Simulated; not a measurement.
The system is CrSe2.

```xyz
3
Lattice="3.5281 0.0000 0.0000 -1.7640 3.0554 0.0000 0.0000 0.0000 5.7730" Properties=species:S:1:pos:R:3 pbc="T T T"
Se    0.0000    2.0369    1.4268
Se    1.7640    1.0185    4.3462
Cr    0.0000    0.0000    0.0000
```

The cell comes from a database or a generator and needn't be the stable form of this composition.

```yaml
Program: an electronic-structure code
Task: relaxation of cell and atoms
Functional: PBEsol
Potentials_or_basis: built-in PAW
Cutoff: "420 eV (not typed: the program's choice for these potentials)"
k_mesh: 9 × 9 × 5
Occupations: fermi-dirac, width 0.05 eV
Spin: collinear spin, ferromagnetic start
Starting_moments: "[0.0, 0.0, 3.0] μB"
```

At the start: volume 20.74 Å³/atom.

**Question.** Where does the relaxation end?

**Answer.** It ends after 7 steps and the volume is 19.12 Å³/atom (-7.8 %); space group P-3m1 (No. 164, to 0.05 Å); moment 2.16 μB per cell.

The path:
| step | energy change (eV) | largest force (eV/Å) | volume (Å³) |
| --- | --- | --- | --- |
| 1 | 0.0000 | 0.1158 | 62.23 |
| 2 | -0.0173 | 0.4558 | 54.63 |
| 3 | -0.0541 | 0.0707 | 58.20 |
| 4 | -0.0563 | 0.0017 | 57.62 |
| 5 | -0.0566 | 0.0050 | 57.46 |
| 6 | -0.0567 | 0.0016 | 57.35 |
| 7 | -0.0558 | 0.0014 | 57.35 |

Final structure:
```cif
data_structure
_symmetry_space_group_name_H-M 'P 1'
_symmetry_Int_Tables_number 1
_cell_length_a 3.4388
_cell_length_b 3.4388
_cell_length_c 5.6002
_cell_angle_alpha 90.000
_cell_angle_beta 90.000
_cell_angle_gamma 120.000
_cell_volume 57.35
loop_
_atom_site_label
_atom_site_type_symbol
_atom_site_fract_x
_atom_site_fract_y
_atom_site_fract_z
_atom_site_occupancy
Se1 Se 0.33333 0.66667 0.25772 1
Se2 Se 0.66667 0.33333 0.74228 1
Cr1 Cr 0.00000 0.00000 0.00000 1
```

Caveat: the plane-wave basis is chosen anew once the cell has moved, so the energies of steps on either side of that aren't comparable; this functional lacks dispersion, which binds the layers, so the pressure and a relaxed spacing across them are unreliable; a cell with one magnetic atom can't hold antiferromagnetic order, which such compounds often take; the PAW data sets come from PBE, with cores solved anew for the run's functional, which leaves a small shift of forces and pressure.

Cost: the PBEsol cell relaxation behind this (3 atoms in its input) took 18 s (wall time) on 2 threads of Intel Xeon 6975P-C (Granite Rapids), with a peak memory of 0.52 GiB. Launch command: `dft run input.yaml --threads 2 --pin off --max-ram 5632MiB --backend cpu --events-out ev --progress --plain --runs-dir out`. The host was shared, so the time is rough. The program was a development build.
